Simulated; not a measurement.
# Nb2CS2 (R-3m): reference runs

Aim: a first look at Nb2CS2 with PBE, on the cell as given and on a disturbed one.

Everything below comes from runs of the program. Logs are shortened: lines on timing, memory, paths and dates and some standing lists are left out, and cuts for length are marked.

### 1 The crystal as given

The structure is trigonal, space group R-3m (No. 166). The conventional cell has a = 3.274 Å, b = 3.274 Å, c = 25.465 Å, α = 90.00°, β = 90.00°, γ = 120.00°. Nb (site symmetry 3m) has 3 C at 2.16 Å and 3 S at 2.47 Å as nearest neighbours. S (site symmetry 3m) has 3 Nb at 2.47 Å as nearest neighbours. C (site symmetry -3m) has 6 Nb at 2.16 Å as nearest neighbours.

### 2 Single point, PBE

Contents of input.yaml:

```yaml
crystal:
  lattice:
    - [1.637, 0.9451223907, 8.4883333333]
    - [-1.637, 0.9451223907, 8.4883333333]
    - [0.0, -1.8902447813, 8.4883333333]
  atoms:
    - { symbol: Nb, position: [0.626, 0.626, 0.626] }
    - { symbol: Nb, position: [0.374, 0.374, 0.374] }
    - { symbol: S, position: [0.77, 0.77, 0.77] }
    - { symbol: S, position: [0.23, 0.23, 0.23] }
    - { symbol: C, position: [0.0, 0.0, 0.0] }
hamiltonian:
  xc: pbe
  pseudopotentials: { kind: paw }
kpoints:
  mp_grid: { grid: [9, 9, 9] }
scf:
  occupations: { method: fermi_dirac, width: 0.05 }
output:
  forces: true
  stress: true
  eigenvalues: true
```

Potentials or basis: built-in PAW.

Command:

```bash
$ dft run input.yaml --threads 2 --pin off --max-ram 5120MiB --backend cpu --events-out ev --progress --plain --runs-dir out
```

Standard output:

```text
Warning: RAYON_NUM_THREADS=2 ignored (pool sized by the plan → 2); use --threads N
basis.fft_grid_basis auto: the FFT boxes are laid along the combinations [[1, 0, -1], [0, 1, -1], [0, 0, 1]] of the cell's own vectors, 3.274, 3.274 and 8.696 Å long. The dense box has 24×24×60 points. Along the cell's own vectors, as sized, it would have 60×60×60, 6.25 times as many. Of the 12 symmetry operations that the crystal satisfies within crystal.symmetry.tolerance (time reversal apart; of a slab, those that keep its plane) the dense box along the cell's own vectors carries 12, and the one as laid loses 8 of those. basis.fft_grid_basis: typed keeps the cell's own vectors: state it where this run's energies or levels are differenced outside the engine with another run's, or held beside a run that keeps those vectors.
Engine: dft, aarch64-unknown-linux-gnu
Pseudopotentials: kind: paw
Pseudopotential: Nb, paw, valence charge 13, recommended cutoff 420 eV (normal), Nb.paw
Pseudopotential: S, paw, valence charge 6, recommended cutoff 420 eV (normal), S.paw
Pseudopotential: C, paw, valence charge 4, recommended cutoff 420 eV (normal), C.paw
Functional definition: PBE
  parameter kappa = 0.804
  parameter beta = 0.06672455060314922
  exchange = pbe_x(kappa = kappa, mu = beta*pi^2/3)
  correlation = pbe_c(beta = beta)
Crystal: 5 atoms, lattice volume = 78.797 Å³
Basis set: ecut = 420 eV, 1565 PW (Γ), FFT grids on a1−a3, a2−a3, a3, exchange–correlation on 48×48×120 points (8 copies of the dense FFT grid, shifted against one another)
Bands: 26, of which v1, the nominal top of the filled ones, is band 21 counted from 1 (20 counted from 0)
Symmetry: 12 space group operations
Space group: R-3m (ITA 166), of the structure as read, at distance tolerance 4.3e-5 Å
k-points: 85 of 729
Non-local potential: Nb, projectors of the file, l = 0: 3, l = 1: 2, l = 2: 2, l = 3: 1
Non-local potential: S, projectors of the file, l = 0: 2, l = 1: 2, l = 2: 2
Non-local potential: C, projectors of the file, l = 0: 2, l = 1: 2, l = 2: 1
PAW form: soft (Blöchl's): semilocal exchange-correlation on the pseudo side does not see the compensation charge
PAW one-centre angular grid: Nb, 590 points (default); XC on 64 Gauss nodes
PAW one-centre angular grid: S, 110 points (default); XC on 64 Gauss nodes
PAW one-centre angular grid: C, 110 points (default); XC on 64 Gauss nodes
Initial density: superposition of atomic densities (neutral atoms: chi_scale 0, normalization atom), corrected by the library's trained network
Initial wavefunctions: pseudopotential atomic-orbital guess
Functional: x = pbe(κ = 0.804, μ = 0.2195149727645171), c = pbe(β = 0.06672455060314922)
SCF iter   1: F=—  HF=-11163.442894 eV  |F-HF|=—  |Δ(HF+E_count)|=         —  Δρ=4.98e-3  dr2=1.44e-2  ethr=1.77e-3  ⟨swp⟩=6.4  Hψ=10934  notcnv=0
preconditioner: auto → LDOS  [metal: Δε(μ)=0.052 eV  Ē_g=7.710 eV  σ=0.050 eV  W_gap=0.25  n_scr=24 (ndim 8)  ℏωp=21.3 eV  f_vac=0.034  D(μ)=1.35/eV (n_scr^D=4)  β→1.0]
SCF iter   2: F=—  HF=-11163.444996 eV  |F-HF|=—  |Δ(HF+E_count)|=   2.10e-3  Δρ=2.60e-3  dr2=8.75e-3  ethr=3.42e-5  ⟨swp⟩=2.1  Hψ=4573  notcnv=0  defer=14
SCF iter   3: F=—  HF=-11163.443072 eV  |F-HF|=—  |Δ(HF+E_count)|=   1.92e-3  Δρ=5.80e-4  dr2=4.55e-4  ethr=2.08e-5  ⟨swp⟩=2.0  Hψ=3159  notcnv=0  defer=14
SCF iter   4: F=—  HF=-11163.443005 eV  |F-HF|=—  |Δ(HF+E_count)|=   6.63e-5  Δρ=9.84e-5  dr2=4.28e-6  ethr=1.08e-6  ⟨swp⟩=2.0  Hψ=3145  notcnv=0  defer=14
SCF iter   5: F=—  HF=-11163.442960 eV  |F-HF|=—  |Δ(HF+E_count)|=   4.52e-5  Δρ=1.99e-5  dr2=2.82e-7  ethr=1.02e-8  ⟨swp⟩=2.2  Hψ=3852  notcnv=0  defer=13
SCF iter   6: F=-11163.442960 eV  HF=-11163.442960 eV  |F-HF|=3.19e-9  |Δ(HF+E_count)|=   5.82e-8  Δρ=4.24e-6  dr2=9.28e-9  ethr=2.38e-10  ⟨swp⟩=7.2  Hψ=10510  notcnv=0
SCF 1 converged in 6 iterations: F = -11163.442960 eV  dr2 = 9.28e-9
SCF converged after 6 iterations
Free energy (F): -11163.442960 eV
Harris-Foulkes:  -11163.442960 eV  (|F-HF|=3.19e-9)
Internal energy: -11163.430889 eV  (E = F + TS)
E sigma→0 (E₀):  -11163.436925 eV
Entropy (-TS):   -0.012071 eV (-2.414 meV/atom)
Fermi energy:    12.117742 eV
--- Per-component energies (eV) ---
  E_band       = -226.292073
  E_kinetic    = 1105.653666
  E_local      = -3994.897744  (includes V_loc(G=0)·N_el)
  E_nonlocal   = 320.250133
  E_hartree    = 1620.903152
  E_xc         = -599.682603
  E_vxc        = -668.797234  (∫ρ·V_xc dr)
  E_paw        = -7445.571195  (= ΣΔE_a)
  E_vpaw       = -230.308777  (= ΣTr[D̂ρ^β])
  E_aug_tail   = 0.000020  (compensation charges beyond the density's cutoff)
  E_ewald      = -2170.086319
  E_smearing   = -0.012071  (= −TS)
  E_closure    = 0.000000  (closes the sum)
  Σ components = -11163.442960   (vs F -11163.442960, Δ=0.00e0)
--- Forces (eV/Å), atoms counted from 1 ---
  atom   1  Nb    -0.00000000    -0.00000000    -3.46939962
  atom   2  Nb     0.00000000     0.00000000     3.46939962
  atom   3  S     -0.00000000     0.00000000     1.06689507
  atom   4  S      0.00000000    -0.00000000    -1.06689507
  atom   5  C      0.00000000     0.00000000     0.00000000
  max |Σ_I F_I| component: 4.44e-16 eV/Å
--- Stress (GPa, compression-positive) ---
       12.330117       0.000000      -0.000000
        0.000000      12.330117       0.000000
       -0.000000       0.000000      27.219310
  P = ⅓ Tr σ = 17.2932 GPa (172.932 kbar)
--- Band table (eV; the first three rows and the last of 85) ---
  k-point 0: bands = ["-43.1121", "-42.8963", "-19.6766", "-19.0762", "-19.0762", "-18.8632", "-18.8632", "-18.7780", "-1.7511", "-1.0118", "1.0864", "5.6134", "6.7110", "6.7110", "8.4802", "10.2242", "10.2242", "10.8757", "10.8757", "11.3283", "12.2836", "12.2836", "12.7984", "14.4070", "14.4070", "14.5823"]
  k-point 1: bands = ["-43.1007", "-42.8962", "-19.6634", "-19.1734", "-19.1056", "-18.9035", "-18.8606", "-18.7538", "-1.5507", "-0.9065", "1.0484", "5.8665", "6.4979", "6.8538", "8.9361", "9.4365", "10.2744", "10.2816", "10.5556", "11.3895", "11.6667", "12.4401", "13.0898", "14.4460", "14.6949", "15.0867"]
  k-point 2: bands = ["-43.0699", "-42.8979", "-19.6443", "-19.3715", "-19.1725", "-18.9863", "-18.8615", "-18.7396", "-1.0312", "-0.6449", "0.9611", "6.1829", "6.8274", "7.1661", "8.2605", "8.8730", "9.6934", "9.9183", "10.6311", "10.6762", "11.0361", "12.6113", "13.4047", "14.7492", "15.1727", "15.4443"]
  k-point 84: bands = ["-43.1007", "-42.8962", "-19.6634", "-19.1734", "-19.1056", "-18.9035", "-18.8606", "-18.7538", "-1.4043", "-1.1191", "1.1502", "5.6391", "6.6322", "6.8537", "9.1577", "9.9649", "10.0728", "10.2864", "10.5528", "10.5981", "11.6797", "12.4338", "13.3246", "14.4267", "14.6840", "14.9667"]
```

Wall time 7.3 s (2 threads of Arm Neoverse N1, shared host); peak memory 0.43 GiB.

Results:

| Item | Value |
| --- | --- |
| Free energy | -11163.4430 eV |
| Pressure | 17.3 GPa |
| Largest force | 3.469 eV/Å |
| Band gap on the k mesh | none (metal or under the smearing width) |

Forces in eV/Å, atoms in the order of the input:
```
Nb   0.000  0.000 -3.469
Nb   0.000  0.000  3.469
S    0.000  0.000  1.067
S    0.000  0.000 -1.067
C    0.000  0.000  0.000
```

Caveat: so large a pressure means that the cell lies far from this level's equilibrium, or that cutoff or potentials fall short; forces of over 1 eV/Å show positions far from the minimum, so gaps and moduli don't describe the material at rest.

### 3 Single point, PBE (atoms moved at random, drawn with an rms of 0.05 Å)

Contents of input.yaml:

```yaml
crystal:
  lattice:
    - [1.637, 0.9451223907, 8.4883333333]
    - [-1.637, 0.9451223907, 8.4883333333]
    - [0.0, -1.8902447813, 8.4883333333]
  atoms:
    - { symbol: Nb, position: [0.625169, 0.62226, 0.629753] }
    - { symbol: Nb, position: [0.369747, 0.36188, 0.384408] }
    - { symbol: S, position: [0.770377, 0.785443, 0.754012] }
    - { symbol: S, position: [0.224244, 0.211847, 0.252765] }
    - { symbol: C, position: [0.004824, -0.011233, 0.008767] }
hamiltonian:
  xc: pbe
  pseudopotentials: { kind: paw }
kpoints:
  mp_grid: { grid: [9, 9, 9] }
scf:
  occupations: { method: fermi_dirac, width: 0.05 }
output:
  forces: true
  stress: true
  eigenvalues: true
  write_density: true
  write_potential: true
  elf: true
  volumetric_format: npy
```

Potentials or basis: built-in PAW.

Command:

```bash
$ dft run input.yaml --threads 2 --pin off --max-ram 5120MiB --backend cpu --events-out ev --progress --plain --runs-dir out
```

Standard output:

```text
Warning: RAYON_NUM_THREADS=2 ignored (pool sized by the plan → 2); use --threads N
basis.fft_grid_basis auto: the FFT boxes are laid along the combinations [[1, -1, 0], [0, 1, 0], [0, -1, 1]] of the cell's own vectors, 3.274, 8.696 and 3.274 Å long. The dense box has 24×60×24 points. Along the cell's own vectors, as sized, it would have 60×60×60, 6.25 times as many. basis.fft_grid_basis: typed keeps the cell's own vectors: state it where this run's energies or levels are differenced outside the engine with another run's, or held beside a run that keeps those vectors. Those combinations have planes normal to reciprocal vector 3, as the cell's own vectors have. Each planar average written beside output.write_density, output.write_potential has a row for each plane of the box: 24. The volumetric files lie along those combinations, not along the cell's own vectors: a cube or XSF file states them, and fields.json those of NumPy files.
[... 10 set-up lines as earlier in the session ...]
Crystal: 5 atoms, lattice volume = 78.797 Å³
Basis set: ecut = 420 eV, 1565 PW (Γ), FFT grids on a1−a2, a2, −a2+a3, exchange–correlation on 48×120×48 points (8 copies of the dense FFT grid, shifted against one another)
Bands: 26, of which v1, the nominal top of the filled ones, is band 21 counted from 1 (20 counted from 0)
Symmetry: 1 space group operations
Space group: P1 (ITA 1), of the structure as read, at distance tolerance 4.3e-5 Å
k-points: 365 of 729 (time reversal used)
[... 10 set-up lines as earlier in the session ...]
SCF iter   1: F=—  HF=-11163.224095 eV  |F-HF|=—  |Δ(HF+E_count)|=         —  Δρ=5.56e-3  dr2=2.03e-2  ethr=1.77e-3  ⟨swp⟩=6.3  Hψ=46752  notcnv=0
preconditioner: auto → LDOS  [metal: Δε(μ)=0.014 eV  Ē_g=7.699 eV  σ=0.050 eV  W_gap=0.07  n_scr=24 (ndim 8)  ℏωp=21.3 eV  f_vac=0.034  D(μ)=0.99/eV (n_scr^D=4)  β→1.0]
SCF iter   2: F=—  HF=-11163.227412 eV  |F-HF|=—  |Δ(HF+E_count)|=   3.32e-3  Δρ=3.81e-3  dr2=1.69e-2  ethr=4.83e-5  ⟨swp⟩=2.2  Hψ=19756  notcnv=0  defer=42
SCF iter   3: F=—  HF=-11163.223493 eV  |F-HF|=—  |Δ(HF+E_count)|=   3.92e-3  Δρ=7.94e-4  dr2=6.87e-4  ethr=4.03e-5  ⟨swp⟩=2.0  Hψ=14873  notcnv=0  defer=42
SCF iter   4: F=—  HF=-11163.223400 eV  |F-HF|=—  |Δ(HF+E_count)|=   9.26e-5  Δρ=1.38e-4  dr2=1.28e-5  ethr=1.64e-6  ⟨swp⟩=2.0  Hψ=13499  notcnv=0  defer=42
SCF iter   5: F=—  HF=-11163.223358 eV  |F-HF|=—  |Δ(HF+E_count)|=   4.20e-5  Δρ=2.96e-5  dr2=8.78e-7  ethr=3.05e-8  ⟨swp⟩=2.0  Hψ=14352  notcnv=0  defer=42
SCF iter   6: F=—  HF=-11163.223358 eV  |F-HF|=—  |Δ(HF+E_count)|=   2.91e-7  Δρ=8.78e-6  dr2=1.40e-7  ethr=2.38e-10  ⟨swp⟩=12.3  Hψ=80911  notcnv=0
SCF iter   7: F=-11163.223358 eV  HF=-11163.223358 eV  |F-HF|=2.82e-9  |Δ(HF+E_count)|=   3.56e-9  Δρ=2.30e-6  dr2=2.11e-9  ethr=2.38e-10  ⟨swp⟩=9.0  Hψ=65162  notcnv=0
SCF 1 converged in 7 iterations: F = -11163.223358 eV  dr2 = 2.11e-9
SCF converged after 7 iterations
Free energy (F): -11163.223358 eV
Harris-Foulkes:  -11163.223358 eV  (|F-HF|=2.82e-9)
Internal energy: -11163.213951 eV  (E = F + TS)
E sigma→0 (E₀):  -11163.218655 eV
Entropy (-TS):   -0.009408 eV (-1.882 meV/atom)
Fermi energy:    12.053185 eV
--- Per-component energies (eV) ---
  E_band       = -226.450289
  E_kinetic    = 1106.435795
  E_local      = -4053.681964  (includes V_loc(G=0)·N_el)
  E_nonlocal   = 320.559587
  E_hartree    = 1649.851670
  E_xc         = -599.794948
  E_vxc        = -668.947887  (∫ρ·V_xc dr)
  E_paw        = -7445.702405  (= ΣΔE_a)
  E_vpaw       = -230.517510  (= ΣTr[D̂ρ^β])
  E_aug_tail   = 0.000021  (compensation charges beyond the density's cutoff)
  E_ewald      = -2140.881707
  E_smearing   = -0.009408  (= −TS)
  E_closure    = 0.000000  (closes the sum)
  Σ components = -11163.223358   (vs F -11163.223358, Δ=0.00e0)
--- Forces (eV/Å), atoms counted from 1 ---
  atom   1  Nb     0.24052662    -0.39684019    -3.84226395
  atom   2  Nb    -0.02377313     0.48479532     4.92928564
  atom   3  S      0.23102583    -0.39024163     0.64630774
  atom   4  S     -0.05889906     0.29895442    -0.98364662
  atom   5  C     -0.38887878     0.00333219    -0.74967512
  max |Σ_I F_I| component: 7.69e-6 eV/Å
--- Stress (GPa, compression-positive) ---
       13.879824      -0.373458       0.951589
       -0.373458      12.668017      -1.790859
        0.951589      -1.790859      28.056772
  P = ⅓ Tr σ = 18.2015 GPa (182.015 kbar)
--- Band table (eV; the first three rows and the last of 365) ---
  k-point 0: bands = ["-43.1231", "-42.8761", "-19.7104", "-19.1104", "-19.0783", "-18.8531", "-18.8481", "-18.7466", "-1.7383", "-0.9927", "1.0413", "5.5546", "6.5809", "6.5877", "8.4971", "10.2148", "10.3411", "10.6462", "11.0060", "11.2553", "12.2191", "12.3704", "12.9213", "14.4651", "14.6264", "14.6642"]
  k-point 1: bands = ["-43.1112", "-42.8766", "-19.6986", "-19.1820", "-19.1380", "-18.8872", "-18.8456", "-18.7234", "-1.5398", "-0.8877", "1.0122", "5.8008", "6.4102", "6.7340", "8.9095", "9.4843", "10.2239", "10.3709", "10.5742", "11.3151", "11.7835", "12.2880", "13.1021", "14.5062", "14.9542", "15.0388"]
  k-point 2: bands = ["-43.0790", "-42.8796", "-19.6824", "-19.3877", "-19.2072", "-18.9628", "-18.8452", "-18.7074", "-1.0237", "-0.6274", "0.9455", "6.0901", "6.8023", "7.0595", "8.2818", "8.9497", "9.6647", "9.8676", "10.6757", "10.7748", "11.0315", "12.4447", "13.3421", "14.7969", "15.0428", "15.3955"]
  k-point 364: bands = ["-42.9984", "-42.9048", "-19.7985", "-19.6570", "-19.3100", "-18.9595", "-18.8569", "-18.7885", "-0.3575", "0.0155", "1.2275", "5.6316", "7.3194", "7.3899", "7.8379", "8.4615", "8.6471", "9.7671", "10.0896", "10.4021", "10.9974", "13.5261", "14.1999", "14.9184", "15.2480", "15.5527"]
```

v_z.tsv:

```text
# z_ang	v_es[eV]	v_tot[eV]
# format = dft-planar-average/11
# xc	pbe
# density_cutoff_ev	1680
# datasets	Nb=:simpson_from_first_knot:soft	S=:simpson_from_first_knot:soft	C=:simpson_from_first_knot:soft
# lattice	1.637000000	0.945122391	8.488333333
# lattice	-1.637000000	0.945122391	8.488333333
# lattice	0.000000000	-1.890244781	8.488333333
# sites	5
# site	41	0.004762033	-0.011414243	15.934146543
# site	41	0.012878279	-0.035148157	9.473277092
# site	16	-0.024663042	0.045173070	19.606623960
# site	16	0.020293889	-0.065628354	5.847239347
# site	6	0.026285309	-0.022629065	0.020015490
0.000000	8.191624e0	-2.311715e0
0.362344	8.084878e0	-2.430364e0
0.724688	7.776580e0	-2.800860e0
1.087032	7.339568e0	-3.362519e0
1.449376	6.808491e0	-4.056377e0
1.811720	6.148377e0	-4.878070e0
[... 16 lines left out ...]
7.971566	7.717032e0	-2.889260e0
8.333910	8.059811e0	-2.468970e0
```

It took 100 s on 2 threads of Arm Neoverse N1, shared host; peak memory 0.78 GiB.

Results:

- Free energy: -11163.2234 eV
- Pressure: 18.2 GPa
- Largest force: 4.953 eV/Å
- Band gap on the k mesh: none (metal or under the smearing width)

Forces on the atoms (eV/Å):
```
Nb   0.241 -0.397 -3.842
Nb  -0.024  0.485  4.929
S    0.231 -0.390  0.646
S   -0.059  0.299 -0.984
C   -0.389  0.003 -0.750
```
